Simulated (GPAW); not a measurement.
# BP (F-43m) in GPAW: further runs

Aim: see how the results for BP move with the level of theory and the settings. Levels: TPSS+D4, mBEEF, r2SCAN, C09-vdW. Tasks: equation of state, band structure.

Everything below comes from runs of GPAW 26.7.0. Logs are shortened: lines on timing, memory, paths and dates and some standing lists are left out, and cuts for length are marked. The log counts tension as positive stress, the text compression.

**The experiment to reproduce.**

From “Equation of state of single-crystal cubic boron phosphide”, 2014, arxiv:1407.1677, for a bulk crystal of BP at 300 K: bulk modulus 179 ± 1 GPa.

The results are compared with them further down.

## (1) The crystal as given

The structure is cubic, space group F-43m (No. 216). The conventional cell has a = 4.538 Å, b = 4.538 Å, c = 4.538 Å, α = 90.00°, β = 90.00°, γ = 90.00°. P (site symmetry -43m) has 4 B at 1.97 Å as nearest neighbours. B (site symmetry -43m) is surrounded by 4 P at 1.97 Å.

## (2) Equation of state, TPSS+D4

run.py

```python
import spglib
from ase import Atoms
from ase.calculators.mixing import SumCalculator
from ase.eos import EquationOfState
from ase.io import Trajectory, read
from ase.units import GPa
from dftd4.ase import DFTD4
from gpaw import GPAW, PW

atoms = read('BP.cif')
cell, positions, numbers = spglib.find_primitive(
    (atoms.cell[:], atoms.get_scaled_positions(), atoms.numbers), symprec=1e-4)
atoms = Atoms(numbers, cell=cell, scaled_positions=positions, pbc=True)

traj = Trajectory('eos.traj', 'w')
volumes, energies = [], []
for x in [0.94, 0.96, 0.98, 1.0, 1.02, 1.04, 1.06]:
    a = atoms.copy()
    a.set_cell(atoms.cell * x**(1 / 3), scale_atoms=True)
    calc = GPAW(mode=PW(800),
                xc='MGGA_X_TPSS+MGGA_C_TPSS',
                kpts={'size': (10, 10, 10), 'gamma': True},
                occupations={'name': 'fermi-dirac', 'width': 0.05},
                nbands=11,
                convergence={'density': 1e-05, 'energy': 1e-05},
                eigensolver='davidson',
                maxiter=150,
                txt=f'eos-{x:.2f}.txt')
    a.calc = SumCalculator([calc, DFTD4(method='tpss')])
    energies.append(a.get_potential_energy())
    volumes.append(a.get_volume())
    p = -a.get_stress()[:3].mean() / GPa
    calc.write(f'eos-{x:.2f}.gpw')
    traj.write(a)
    print(f'{x:.2f} {volumes[-1]:10.4f} A^3 {energies[-1]:14.6f} eV {p:9.3f} GPa', flush=True)

v0, e0, B = EquationOfState(volumes, energies, eos='birchmurnaghan').fit()
print(f'V0 = {v0:.4f} A^3, E0 = {e0:.6f} eV, B0 = {B / GPa:.2f} GPa')
```

BP.cif

```cif
data_BP
_cell_length_a 4.53800000
_cell_length_b 4.53800000
_cell_length_c 4.53800000
_cell_angle_alpha 90.00000000
_cell_angle_beta 90.00000000
_cell_angle_gamma 90.00000000
_space_group_name_H-M_alt 'F-43m'
_space_group_name_Hall 'F -4 2 3'
_space_group_IT_number 216
loop_
_space_group_symop_operation_xyz
'x,y,z'
'y,-x,-z'
'-x,-y,z'
'-y,x,-z'
'x,-y,-z'
'y,x,z'
'-x,y,-z'
'-y,-x,z'
'z,x,y'
'-z,y,-x'
'z,-x,-y'
'-z,-y,x'
'-z,x,-y'
'z,y,x'
'-z,-x,y'
'z,-y,-x'
'y,z,x'
'-x,-z,y'
'-y,z,-x'
'x,-z,-y'
'-y,-z,x'
'x,z,y'
'y,-z,-x'
'-x,z,-y'
'x,y+1/2,z+1/2'
'y,-x+1/2,-z+1/2'
'-x,-y+1/2,z+1/2'
'-y,x+1/2,-z+1/2'
'x,-y+1/2,-z+1/2'
'y,x+1/2,z+1/2'
'-x,y+1/2,-z+1/2'
'-y,-x+1/2,z+1/2'
'z,x+1/2,y+1/2'
'-z,y+1/2,-x+1/2'
'z,-x+1/2,-y+1/2'
'-z,-y+1/2,x+1/2'
'-z,x+1/2,-y+1/2'
'z,y+1/2,x+1/2'
'-z,-x+1/2,y+1/2'
'z,-y+1/2,-x+1/2'
'y,z+1/2,x+1/2'
'-x,-z+1/2,y+1/2'
'-y,z+1/2,-x+1/2'
'x,-z+1/2,-y+1/2'
'-y,-z+1/2,x+1/2'
'x,z+1/2,y+1/2'
'y,-z+1/2,-x+1/2'
'-x,z+1/2,-y+1/2'
'x+1/2,y,z+1/2'
'y+1/2,-x,-z+1/2'
'-x+1/2,-y,z+1/2'
'-y+1/2,x,-z+1/2'
'x+1/2,-y,-z+1/2'
'y+1/2,x,z+1/2'
'-x+1/2,y,-z+1/2'
'-y+1/2,-x,z+1/2'
'z+1/2,x,y+1/2'
'-z+1/2,y,-x+1/2'
'z+1/2,-x,-y+1/2'
'-z+1/2,-y,x+1/2'
'-z+1/2,x,-y+1/2'
'z+1/2,y,x+1/2'
'-z+1/2,-x,y+1/2'
'z+1/2,-y,-x+1/2'
'y+1/2,z,x+1/2'
'-x+1/2,-z,y+1/2'
'-y+1/2,z,-x+1/2'
'x+1/2,-z,-y+1/2'
'-y+1/2,-z,x+1/2'
'x+1/2,z,y+1/2'
'y+1/2,-z,-x+1/2'
'-x+1/2,z,-y+1/2'
'x+1/2,y+1/2,z'
'y+1/2,-x+1/2,-z'
'-x+1/2,-y+1/2,z'
'-y+1/2,x+1/2,-z'
'x+1/2,-y+1/2,-z'
'y+1/2,x+1/2,z'
'-x+1/2,y+1/2,-z'
'-y+1/2,-x+1/2,z'
'z+1/2,x+1/2,y'
'-z+1/2,y+1/2,-x'
'z+1/2,-x+1/2,-y'
'-z+1/2,-y+1/2,x'
'-z+1/2,x+1/2,-y'
'z+1/2,y+1/2,x'
'-z+1/2,-x+1/2,y'
'z+1/2,-y+1/2,-x'
'y+1/2,z+1/2,x'
'-x+1/2,-z+1/2,y'
'-y+1/2,z+1/2,-x'
'x+1/2,-z+1/2,-y'
'-y+1/2,-z+1/2,x'
'x+1/2,z+1/2,y'
'y+1/2,-z+1/2,-x'
'-x+1/2,z+1/2,-y'
loop_
_atom_site_label
_atom_site_type_symbol
_atom_site_symmetry_multiplicity
_atom_site_Wyckoff_symbol
_atom_site_fract_x
_atom_site_fract_y
_atom_site_fract_z
_atom_site_occupancy
P1 P 4 c 0.2500000000 0.2500000000 0.2500000000 1
B1 B 4 a 0.0000000000 0.0000000000 0.0000000000 1
```

Potentials or basis: GPAW PAW data sets (gpaw-data 1.2.1), pw.

On the command line:

```
OMP_NUM_THREADS=1 python run.py
```

What it wrote:

```text
__  _  _
 | _ |_)|_||  |
 |__||  | ||/\| - 26.7.0

Input parameters:
  mode=PW(ecut=800.0),
  convergence={'density': 1e-05, 'energy': 1e-05},
  eigensolver=Davidson(niter=2),
  kpts=MonkhorstPack(size=(10, 10, 10), gamma=True),
  maxiter=150,
  nbands=11,
  occupations=Occupations(name='fermi-dirac', width=0.05),
  xc=XC(name='MGGA_X_TPSS+MGGA_C_TPSS')

Diagonalizing LCAO Hamiltonian
Converting LCAO to pw mode

           P
       B

Atoms  # Å, Bohr magnetons
|   | symbol |        x |        y |        z |    initial magnetic moments |
|---|--------|----------|----------|----------|-----------------------------|
| 0 |      P | 1.111340 | 1.111340 | 1.111340 | ( 0.0000,  0.0000,  0.0000) |
| 1 |      B | 0.000000 | 0.000000 | 0.000000 | ( 0.0000,  0.0000,  0.0000) |

Unit cell  # Å
| periodic |        x |        y |        z |  lengths |    angles |
|----------|----------|----------|----------|----------|-----------|
|      yes | 0.000000 | 2.222681 | 2.222681 | 3.143345 | 60.000000 |
|      yes | 2.222681 | 0.000000 | 2.222681 | 3.143345 | 60.000000 |
|      yes | 2.222681 | 2.222681 | 0.000000 | 3.143345 | 60.000000 |

Number of symmetries: 24
Symmetry operations  # r_c * U_cc + t_c -> r_c
|    | kind |            matrix            |
|----|------|------------------------------|
|  0 |  E   |  1, 0, 0,  0, 1, 0,  0, 0, 1 |
|  1 |  σ   |  1, 0, 0,  0, 0, 1,  0, 1, 0 |
|  2 |  σ   |  1, 0,-1,  0, 1,-1,  0, 0,-1 |
|  3 |  C3  |  1, 0,-1,  0, 0,-1,  0, 1,-1 |
|  4 |  C3  |  1,-1, 0,  0,-1, 1,  0,-1, 0 |
|  5 |  σ   |  1,-1, 0,  0,-1, 0,  0,-1, 1 |
|  6 |  σ   |  0, 1, 0,  1, 0, 0,  0, 0, 1 |
|  7 |  C3  |  0, 1, 0,  0, 0, 1,  1, 0, 0 |
|  8 |  C2  |  0, 1,-1,  1, 0,-1,  0, 0,-1 |
|  9 |  S4  |  0, 1,-1,  0, 0,-1,  1, 0,-1 |
| 10 |  C3  |  0, 0, 1,  1, 0, 0,  0, 1, 0 |
| 11 |  σ   |  0, 0, 1,  0, 1, 0,  1, 0, 0 |
| 12 |  S4  |  0, 0,-1,  1, 0,-1,  0, 1,-1 |
| 13 |  C3  |  0, 0,-1,  0, 1,-1,  1, 0,-1 |
| 14 |  S4  |  0,-1, 1,  1,-1, 0,  0,-1, 0 |
| 15 |  C2  |  0,-1, 1,  0,-1, 0,  1,-1, 0 |
| 16 |  C3  |  0,-1, 0,  1,-1, 0,  0,-1, 1 |
| 17 |  S4  |  0,-1, 0,  0,-1, 1,  1,-1, 0 |
| 18 |  S4  | -1, 1, 0, -1, 0, 1, -1, 0, 0 |
| 19 |  C3  | -1, 1, 0, -1, 0, 0, -1, 0, 1 |
| 20 |  C3  | -1, 0, 1, -1, 1, 0, -1, 0, 0 |
| 21 |  S4  | -1, 0, 1, -1, 0, 0, -1, 1, 0 |
| 22 |  σ   | -1, 0, 0, -1, 1, 0, -1, 0, 1 |
| 23 |  C2  | -1, 0, 0, -1, 0, 1, -1, 1, 0 |

BZ-sampling:
  Number of BZ points: 1000
  Number of IBZ points: 47

  Monkhorst-Pack size: [10, 10, 10]
  Monkhorst-Pack shift: [0.05, 0.05, 0.05]

K-points  # in reciprocal-cell coordinates
|     |                                coordinates |     weight |
|-----|--------------------------------------------|------------|
|   0 | (  0.00000000,   0.00000000,   0.00000000) | 0.00100000 |
|   1 | (  0.10000000,   0.10000000,   0.00000000) | 0.00600000 |
|   2 | (  0.10000000,   0.10000000,   0.10000000) | 0.00800000 |
|   3 | (  0.20000000,   0.10000000,   0.10000000) | 0.01200000 |
|   4 | (  0.20000000,   0.20000000,   0.00000000) | 0.00600000 |
|   5 | (  0.20000000,   0.20000000,   0.10000000) | 0.02400000 |
|   6 | (  0.20000000,   0.20000000,   0.20000000) | 0.00800000 |
|   7 | (  0.30000000,   0.20000000,   0.10000000) | 0.02400000 |
|   8 | (  0.30000000,   0.20000000,   0.20000000) | 0.02400000 |
|   9 | (  0.30000000,   0.30000000,   0.00000000) | 0.00600000 |
| ... |                                            |            |
|  46 | (  0.50000000,   0.50000000,   0.50000000) | 0.00400000 |

Plane wave coefficients: 1158
Cutoff: 800.0 eV

Spin-components: 1 (collinear spins)
Bands:           11
Projectors:      10
Spin-degeneracy: 2
Datatype:        complex128

Parallelization:
  kpt:    1
  domain: 1
  band:   1

Density:
  Valence electrons: 8.0
  Components: 1
  Grid points: [21 21 21]
  Charge: 0.0  # |e|

Potential:
  Grid points: [21 21 21]

species:
  P:
    name:    Phosphorus
    Z:       15.0
    valence: 5
    core:    10
    charge:  0.0  # [|e|]
    compensation charges:
      type: gauss
      rc: 0.30  # [Å]
      lmax: 2
    cutoffs:
      filter: 1.69  # [Å]
      core: 1.81  # [Å]
    projectors
    | kind |    occ | energy [eV] | rcut [Å] |
    |------|--------|-------------|----------|
    |   3s |  2.000 |     -13.968 |    0.953 |
    |   3p |  3.000 |      -5.506 |    0.953 |
    |    s |        |      13.244 |    0.953 |
    |    p |        |      21.705 |    0.953 |
    |    d |        |       0.000 |    0.953 |

    Using partial waves for P as LCAO basis

  B:
    name:    Boron
    Z:       5.0
    valence: 3
    core:    2
    charge:  0.0  # [|e|]
    compensation charges:
      type: gauss
      rc: 0.20  # [Å]
      lmax: 2
    cutoffs:
      filter: 1.14  # [Å]
      core: 1.38  # [Å]
    projectors
    | kind |    occ | energy [eV] | rcut [Å] |
    |------|--------|-------------|----------|
    |   2s |  2.000 |      -9.443 |    0.635 |
    |   2p |  1.000 |      -3.606 |    0.635 |
    |    s |        |      17.768 |    0.635 |
    |    p |        |      23.605 |    0.635 |
    |    d |        |       0.000 |    0.635 |

    Using partial waves for B as LCAO basis

Reference energy: -9972.403226  # eV

eigensolver:
  Davidson
  Converge bands: occupied
  niter=2

density mixing:
  MSR1-Mixer
  Pratt-step length: 0.05
  Maximum mixing coefficient: 0.75
  Old densities: 10
  SVD Regularization: 0.005
  Good broyden scale: 1.0
  Trust region scale: 1.0
  Backstep threshold: 4.0
  History deletion threshold: 6.0
  Fourier metric: weight=20.0, sigma=0.015

occupation numbers:
  Fermi-Dirac:
    width: 0.0500  # eV

poisson solver:
  ecut: 6400.0  # eV

xc functional:
  name: MGGA_X_TPSS+MGGA_C_TPSS with 2 nearest neighbor stencil

convergence criteria:
- Maximum integral of absolute [dens]ity change: 1e-05 electrons / valence electron
- Maximum [total energy] change in last 3 cyles: 1e-05 eV / valence electron
- Maximum integral of absolute [eigenst]ate change: 4e-08 eV^2 / valence electron
maximum number of iterations: 150

SCF iterations
|iter     | |      energy | eigst |  dens |
|---------|-|-------------|-------|-------|
|iter:   1| |   69.460386 | +2.91 |       |
|iter:   2| |  -19.112963 | +0.36 | -1.06 |
|iter:   3| |  -19.082653 | -1.63 | -0.71 |
|iter:   4| |  -18.726583 | -1.76 | -0.73 |
|iter:   5| |  -18.701233 | -2.87 | -0.97 |
|iter:   6| |  -18.662547 | -2.72 | -1.04 |
|iter:   7| |  -18.651458 | -3.07 | -1.24 |
|iter:   8| |  -18.653415 | -4.39 | -1.41 |
|iter:   9| |  -18.647265 | -3.43 | -1.43 |
|iter:  10| |  -18.654201 | -4.42 | -1.63 |
|iter:  11| |  -18.650592 | -3.62 | -1.61 |
|iter:  12| |  -18.652848 | -3.69 | -1.88 |
|iter:  13| |  -18.653373 | -4.64 | -2.50 |
|iter:  14| |  -18.653375 | -6.46 | -3.52 |
|iter:  15| |  -18.653376c| -6.95 | -3.87 |
|iter:  16| |  -18.653376c| -8.15c| -4.57 |
|iter:  17| |  -18.653376c| -9.43c| -5.27c|

Converged in 17 steps
Energy contributions relative to reference atoms: (reference = -9972.403226)

Energy contributions:
  Kinetic:          17.273712
  Coulomb:         -14.254981
  Zero:             -0.047313
  External:          0.000000
  Xc:              -21.624794
  Entropy:          -0.000000
  Spinorbit:         0.000000
  ----------------------------
  Free energy:     -18.653376
  Extrapolated:    -18.653376

dipole moment: (-10.464877, -10.464877, -10.464877)  # |e|*Ang

Fermi level: 9.590
Eigenvalues  # (at kpt = [0.000, 0.000, 0.000])
| band index |      eig [eV] | occ [0-2] |
|------------|---------------|-----------|
|          0 |        -7.288 |     2.000 |
|          1 |         9.016 |     2.000 |
|          2 |         9.016 |     2.000 |
|          3 |         9.016 |     2.000 |
|          4 |        12.690 |     0.000 |
|          5 |        12.690 |     0.000 |
|          6 |        12.690 |     0.000 |
|          7 |        17.658 |     0.000 |
|          8 |        20.958 |     0.000 |
|          9 |        21.484 |     0.000 |
|         10 |        21.484 |     0.000 |

Gap: 1.193 eV
Transition (v -> c):
  (s=0, k=0, n=3, [0.00, 0.00, 0.00]) -> (s=0, k=24, n=4, [0.40, 0.40, 0.00])
Direct/indirect transitions are different
Direct gap: 3.674 eV
Transition at: (s=0, k=0, n=3, [0.00, 0.00, 0.00])

Stress tensor  # eV/Ang^3
|         x |         y |         z |
|-----------|-----------|-----------|
| -0.079460 | -0.000000 | -0.000000 |
| -0.000000 | -0.079460 |  0.000000 |
| -0.000000 |  0.000000 | -0.079460 |

# Writing to eos-0.94.gpw (mode='')
```

It took 4 min on 1 thread of Intel Xeon 6975P-C (Granite Rapids), shared host; peak memory 0.48 GiB.

Results:

```
Equilibrium volume : 11.31 Å³/atom (rough: see the caveat)
Bulk modulus       : 174 GPa (rough)
```

Energy against volume, from the lowest point:
```tsv
volume (Å³/atom)	energy (meV/atom)
10.981	4.93
11.214	0.00
11.448	0.54
11.682	6.01
11.915	15.96
12.149	29.93
12.383	47.54
```

Caveat: the PAW data sets were made with another functional, which shifts forces and pressure a little.

(Part 1 of 2 ends here.)
